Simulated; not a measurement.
# ZrCo3B2: which magnetic state does the SCF reach?, part 2 of 2

How much does the result for ZrCo3B2 depend on the starting moments? The same cell is run from several starts. System: ZrCo3B2, its deposited structure (space group P6/mmm); the cell holds 6 atoms. Source: COD entry 1510632; the sample's temperature and pressure aren't taken into account.

DFT PBE, PAW, plane waves, scalar-relativistic. Earlier steps stand in the parts before.

**9. Opposed moments ++-, plain SCF**

input.yaml

```yaml
crystal:
  lattice:
    - [4.86299933, 0.0, 0.0]
    - [-2.43149967, 4.21148096, 0.0]
    - [0.0, 0.0, 3.043]
  atoms:
    - { symbol: Zr, position: [0.0, 0.0, 0.0] }
    - { symbol: Co, position: [0.5, 0.0, 0.5], spin: 3.0 }
    - { symbol: Co, position: [0.5, 0.5, 0.5], spin: 3.0 }
    - { symbol: Co, position: [0.0, 0.5, 0.5], spin: -3.0 }
    - { symbol: B, position: [0.33333333, 0.66666667, 0.0] }
    - { symbol: B, position: [0.66666667, 0.33333333, 0.0] }
magnetization:
  spin_polarized: true
hamiltonian:
  xc: pbe
  pseudopotentials: { kind: paw }
basis:
  ecutwfc: 420
kpoints:
  mp_grid: { grid: [5, 5, 7] }
scf:
  occupations: { method: fermi_dirac, width: 0.1 }
  lower_state_search: "off"
output:
  forces: true
  stress: true
```

Standard output (excerpt; [...] marks lines left out):

```text
[... 25 lines as in an earlier run ...]
Starting moments: Σ|m| = 9 μB on 3 of 6 sites
[... 2 lines as in an earlier run ...]
SCF iter   1: F=—  HF=-19877.367747 eV  |F-HF|=—  |Δ(HF+E_count)|=         —  Δρ=1.66e-1 (↑1.66e-1 ↓1.25e-1)  dr2=1.87e1  dr2_m=6.04e0  M=1.744 μB ∫|m|=5.741 μB  β_m=0.30  ethr=3.10e-3  ⟨swp⟩=5.5  Hψ=11230  notcnv=0  defer=60
[...]
[... 1 line as in an earlier run ...]
[...]
[... 1 line as in an earlier run ...]
[...]
SCF iter  22: F=-19877.605367 eV  HF=-19877.605367 eV  |F-HF|=1.54e-9  |Δ(HF+E_count)|=  1.42e-10  Δρ=1.04e-6 (↑9.05e-7 ↓1.04e-6)  dr2=1.82e-9  dr2_m=3.63e-11  M=-0.000 μB ∫|m|=0.000 μB  ethr=8.64e-12  ⟨swp⟩=1.2  Hψ=6952  notcnv=0
[... 1 line as in an earlier run ...]
[...]
SCF converged after 22 iterations
Magnetization: -0.0000 μB (34.5000 up, 34.5000 down)
Absolute magnetization: 0.0000 μB (∫|ρ↑−ρ↓|, with the PAW one-centre terms)
Spin contamination: 0.0000 ħ² per cell (⟨S²⟩ above its minimum at these occupations)
Per-site moments (μB) at R_I (Å): [(-9.908589947640877e-6, 1.1581572612338693), (1.5712392393367662e-7, 0.8539539570835936), (1.5712392399846866e-7, 0.8539539570835936), (-1.6636114221650672e-6, 0.8539539508334515), (8.541915428676882e-8, 0.8539539508334515), (8.54191542535378e-8, [...]
Free energy (F): -19877.605367 eV
[...]
E sigma→0 (E₀):  -19877.547198 eV
Entropy (-TS):   -0.116338 eV (-19.390 meV/atom)
Fermi energy:    17.488859 eV
[... 28 lines left out: energy terms, forces, stress ...]
```

It took 12 s on 2 threads of an Arm CPU, shared host; peak memory 0.48 GiB.

This is the state of step 2 again (non-magnetic), after 22 iterations.

**10. A moment on one site alone, plain SCF**

Changes to input.yaml since step 9:

```diff
@@ -7,5 +7,5 @@
     - { symbol: Zr, position: [0.0, 0.0, 0.0] }
-    - { symbol: Co, position: [0.5, 0.0, 0.5], spin: 3.0 }
-    - { symbol: Co, position: [0.5, 0.5, 0.5], spin: 3.0 }
-    - { symbol: Co, position: [0.0, 0.5, 0.5], spin: -3.0 }
+    - { symbol: Co, position: [0.5, 0.0, 0.5] }
+    - { symbol: Co, position: [0.5, 0.5, 0.5] }
+    - { symbol: Co, position: [0.0, 0.5, 0.5], spin: 3.0 }
     - { symbol: B, position: [0.33333333, 0.66666667, 0.0] }
```

Standard output (excerpt; [...] marks lines left out):

```text
[... 12 lines as in an earlier run ...]
Bands: 44, of which v1, the nominal top of the filled ones, is band 35 counted from 1 (34 counted from 0)
[... 12 lines as in an earlier run ...]
Starting moments: Σ|m| = 3 μB on 1 of 6 sites
[... 2 lines as in an earlier run ...]
SCF iter   1: F=—  HF=-19878.724761 eV  |F-HF|=—  |Δ(HF+E_count)|=         —  Δρ=1.48e-1 (↑1.48e-1 ↓6.20e-2)  dr2=1.67e1  dr2_m=1.88e0  M=1.501 μB ∫|m|=2.254 μB  β_m=0.30  ethr=3.10e-3  ⟨swp⟩=5.8  Hψ=10648  notcnv=0  defer=4
[...]
[... 1 line as in an earlier run ...]
[...]
[... 1 line as in an earlier run ...]
[...]
SCF iter  22: F=-19877.605367 eV  HF=-19877.605367 eV  |F-HF|=1.35e-10  |Δ(HF+E_count)|=  7.46e-10  Δρ=4.07e-7 (↑4.07e-7 ↓3.04e-7)  dr2=1.67e-10  dr2_m=1.62e-11  M=-0.000 μB ∫|m|=0.000 μB  ethr=3.26e-11  ⟨swp⟩=1.5  Hψ=6765  notcnv=0
WARN: the starting moments were not kept: the SCF closed with an absolute magnetisation of 1.5e-5 μB, where they sum to 3 μB in size (1 site). That is at most 0.1 of that sum. Measured as dr2_m measures the in/out step, that magnetisation stands 6.1e-11 eV from none, at or under the [...]
SCF converged after 22 iterations
Magnetization: -0.0000 μB (34.5000 up, 34.5000 down)
Absolute magnetization: 0.0000 μB (∫|ρ↑−ρ↓|, with the PAW one-centre terms)
Spin contamination: 0.0000 ħ² per cell (⟨S²⟩ above its minimum at these occupations)
Per-site moments (μB) at R_I (Å): [(-3.736108042994826e-6, 1.1581572612338693), (-2.2375001826131114e-6, 0.8539539570835936), (-2.2375001825097717e-6, 0.8539539570835936), (-1.93179824228913e-6, 0.8539539508334515), (-2.9727157399238153e-7, 0.8539539508334515), (-2.972715740171358e-7, [...]
Free energy (F): -19877.605367 eV
[...]
E sigma→0 (E₀):  -19877.547198 eV
Entropy (-TS):   -0.116338 eV (-19.390 meV/atom)
Fermi energy:    17.488860 eV
[... 28 lines left out: energy terms, forces, stress ...]
```

Run time: 11 s. Hardware: 2 threads of an Arm CPU, shared host; peak memory 0.47 GiB.

This is the state of step 2 again (non-magnetic), after 22 iterations.

**11. Comparing the starts**

| step | iterations | state | moments of Co2 Co3 Co4 (μB) | total (μB) | gap (eV) | pressure (GPa) | above lowest (meV/atom) |
| --- | --- | --- | --- | --- | --- | --- | --- |
| 2 | 19 | 1 | 0.00 0.00 0.00 | 0.00 | none | -0.8 | 0.0 |
| 3 | 22 | 1 | 0.00 0.00 0.00 | 0.00 | none | -0.8 | 0.0 |
| 4 | 6 | 1 | 0.00 0.00 0.00 | 0.00 | none | -0.8 | 0.0 |
| 5 | 17 | 1 | 0.00 0.00 0.00 | 0.00 | none | -0.8 | 0.0 |
| 6 | 22 | 1 | 0.00 0.00 0.00 | 0.00 | none | -0.8 | 0.0 |
| 7 | 17 | 1 | 0.00 0.00 0.00 | 0.00 | none | -0.8 | 0.0 |
| 8 | 23 | 1 | 0.00 0.00 0.00 | 0.00 | none | -0.8 | 0.0 |
| 9 | 22 | 1 | 0.00 0.00 0.00 | 0.00 | none | -0.8 | 0.0 |
| 10 | 22 | 1 | 0.00 0.00 0.00 | 0.00 | none | -0.8 | 0.0 |

States are numbered from the lowest. Starts by step: 2 parallel moments, plain SCF; 3 opposed moments +-+, plain SCF; 4 no spin polarisation; 5 spin on, no moments given (the program may seed its own), plain SCF; 6 opposed moments +--, plain SCF; 7 parallel moments scaled by 0.03, plain SCF; 8 moments +-+ scaled by 0.5, plain SCF; 9 opposed moments ++-, plain SCF; 10 a moment on one site alone, plain SCF.

The 9 runs of this session took 76 s in all, from 1.2 s to 13 s each.

Decimal logarithm of the largest residual (eV) by iteration, counted through all cycles of a run (7 of the 9 runs):

| iteration | step 2 | step 3 | step 4 | step 5 | step 6 | step 7 | step 8 |
| --- | --- | --- | --- | --- | --- | --- | --- |
| 1 | 1.3 | 1.3 | -1.9 | 0.8 | 1.3 | 1.0 | 1.1 |
| 2 | 1.1 | 1.1 | -2.6 | 0.4 | 1.1 | 0.5 | 0.6 |
| 3 | 1.0 | 1.0 | -3.7 | 1.3 | 1.0 | -0.1 | 0.1 |
| 4 | 0.9 | 0.9 | -5.3 | 0.6 | 0.9 | -1.0 | 0.0 |
| 5 | 0.8 | 0.7 | -6.7 | 0.5 | 0.7 | -1.3 | -0.2 |
| 7 | 0.1 | 0.7 | - | -0.4 | 0.7 | -2.7 | -0.4 |
| 9 | -0.3 | -0.9 | - | -1.1 | -0.9 | -3.1 | -0.6 |
| 11 | -2.6 | -2.2 | - | -2.7 | -2.2 | -2.8 | -1.2 |
| 13 | -4.6 | -2.6 | - | -4.8 | -2.6 | -6.0 | -2.2 |
| 15 | -6.1 | -3.5 | - | -5.9 | -3.5 | -7.0 | -4.1 |
| 17 | -8.8 | -6.1 | - | -8.9 | -6.1 | -10.1 | -6.5 |
| 19 | -10.8 | -7.9 | - | - | -8.0 | - | -6.2 |
| 21 | - | -8.2 | - | - | -8.2 | - | -8.3 |
| 23 | - | - | - | - | - | - | -9.0 |

**12. Summary of results**

The summary covers parts 1 to 2.

| quantity | value |
| --- | --- |
| distinct states | 1 from 9 converged runs |
| lowest state from plain starts | non-magnetic |
| total moment | 0.00 μB per cell |
| gap on the k-mesh | none |
| pressure | -0.8 GPa |
| largest force | 0.000 eV/Å |

The 9 converged runs end in 1 distinct state. Spin polarisation gains nothing here: every starting moment dies out. The search isn't exhaustive: larger magnetic cells and non-collinear orders weren't tried.
